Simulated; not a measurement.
Set up this calculation, as the native input.

```
Task                : relaxation of cell and atoms
Functional          : PBEsol
Potentials or basis : built-in PAW
Cutoff              : 420 eV (not typed: the program's choice for these potentials)
k mesh              : 7 × 7 × 7
Occupations         : fermi-dirac, width 0.05 eV
Spin                : collinear spin, ferromagnetic start
Starting moments    : [1.0, 1.0, 1.0, 0.0, 0.0] μB
Hubbard terms       : Ni d U = 6 eV
Hubbard projectors  : ortho-atomic (the default)
Double counting     : fll (the default)
```

MgNi3C:

```
Ni Mg C
1.0
     3.80890    0.00000    0.00000
     0.00000    3.80890    0.00000
     0.00000    0.00000    3.80890
Ni Mg C
3 1 1
Direct
  0.50000 0.50000 0.00000
  0.50000 0.00000 0.50000
  0.00000 0.50000 0.50000
  0.00000 0.00000 0.00000
  0.50000 0.50000 0.50000
```

The input as run:

input.yaml

```yaml
crystal:
  lattice:
    - [3.8089, 0.0, 0.0]
    - [0.0, 3.8089, 0.0]
    - [0.0, 0.0, 3.8089]
  atoms:
    - { symbol: Ni, position: [0.5, 0.5, 0.0], spin: 1.0 }
    - { symbol: Ni, position: [0.5, 0.0, 0.5], spin: 1.0 }
    - { symbol: Ni, position: [0.0, 0.5, 0.5], spin: 1.0 }
    - { symbol: Mg, position: [0.0, 0.0, 0.0] }
    - { symbol: C, position: [0.5, 0.5, 0.5] }
hamiltonian:
  xc: pbesol
  pseudopotentials: { kind: paw }
  hubbard: { sites: [{ species: Ni, l: d, u_eff: 6.0 }] }
magnetization:
  spin_polarized: true
kpoints:
  mp_grid: { grid: [7, 7, 7] }
scf:
  occupations: { method: fermi_dirac, width: 0.05 }
output:
  forces: true
  stress: true
  eigenvalues: true
relax:
  f_tol: 0.01
  max_steps: 40
  cell: { stress_tol: 0.05 }
```

Potentials or basis: built-in PAW.

Launch:

```sh
$ dft run input.yaml --threads 2 --pin off --max-ram 5632MiB --backend cpu --events-out ev --progress --plain --runs-dir out
```

Results of the run:

| Quantity | Value |
| --- | --- |
| Relaxed volume | 10.70 Å³/atom |
| Relaxed cell | a = 3.768 Å, b = 3.768 Å, c = 3.768 Å, α = 90.00°, β = 90.00°, γ = 90.00° |
| Space group after relaxing (to 0.05 Å) | Pm-3m (No. 221) |
| Energy gained by relaxing | 6.3 meV/atom |
| Ionic steps | 6 |
| Pressure after relaxing | 0.0 GPa |
| Band gap on the k mesh | none (metal or under the smearing width) |
| Net moment | 0.00 μB per cell |
| Absolute moment | 0.00 μB per cell |

Caveat: the magnetic or orbital state may not be the lowest; the plane-wave basis is chosen anew once the cell has moved, so the energies of steps on either side of that aren't comparable; the PAW data sets come from PBE, with cores solved anew for the run's functional, which leaves a small shift of forces and pressure; the U is typed as a test and isn't derived for this compound; the starting moments weren't kept.

It took 67 s on 2 threads of AMD EPYC 7R43 64-Core Processor (Zen 3), on a shared host, peak memory 0.95 GiB.
